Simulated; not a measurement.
**How much does the functional matter for the cell of HfGeTe?**

The starting cell is an entry of the Crystallography Open Database (1964):

```
CELL_PARAMETERS angstrom
3.87000 0.00000 0.00000
0.00000 3.87000 0.00000
0.00000 0.00000 8.50000
ATOMIC_POSITIONS crystal
Hf 0.00000 0.50000 0.24100
Hf 0.50000 0.00000 0.75900
Ge 0.00000 0.00000 0.00000
Ge 0.50000 0.50000 0.00000
Te 0.00000 0.50000 0.62000
Te 0.50000 0.00000 0.38000
```

Atoms and cell were relaxed at zero pressure with plane-wave PAW DFT (one set of PAW datasets, made under PBE, for all functionals; 420 eV, r2SCAN 500 eV; 8×8×4 Γ-centred mesh, fermi-dirac occupations of width 0.100 eV; no spin polarisation, no spin-orbit coupling, no dispersion correction), keeping the symmetry (P4/nmm, No. 129).

Problem. How do the functionals compare with each other and with the entry?

Solution. The relaxed conventional cells:

| functional | a (Å) | c (Å) | volume (Å³/atom) |
| --- | --- | --- | --- |
| LDA | 3.805 | 8.380 | 20.22 |
| PBEsol | 3.837 | 8.449 | 20.73 |
| PBE | 3.893 | 8.585 | 21.68 |
| r2SCAN | 3.731 | 10.260 | 23.81 |
| the entry | 3.870 | 8.500 | 21.22 |

LDA gives the smallest volume and r2SCAN the largest, 17.7 % more. Against the entry's volume: LDA -4.7 %, PBEsol -2.3 %, PBE +2.2 %, r2SCAN +12.2 %. No verdict is drawn from this: the entry is old or was flagged in a check, so the entry may be off as well as the functionals.

Caveats: each relaxation keeps the start's symmetry, so a distorted cell may lie lower; computed cells are at 0 K with fixed nuclei, while the entry holds thermal expansion, often some tenths of a per cent in volume and more in soft crystals; without dispersion the spacing of weakly bound layers is ill defined.

Run times: 5 timed runs behind this (inputs of 6 atoms) needed 99 s to 11 min of wall time each (median 2.2 min), on 2 threads of Intel Xeon Platinum 8259CL (Skylake/Cascade Lake). Launch command: `dft run input.yaml --threads 2 --pin off --max-ram 5632MiB --backend cpu --events-out ev --progress --plain --runs-dir out`. The hosts were shared, so the times are rough. The program was a development build.
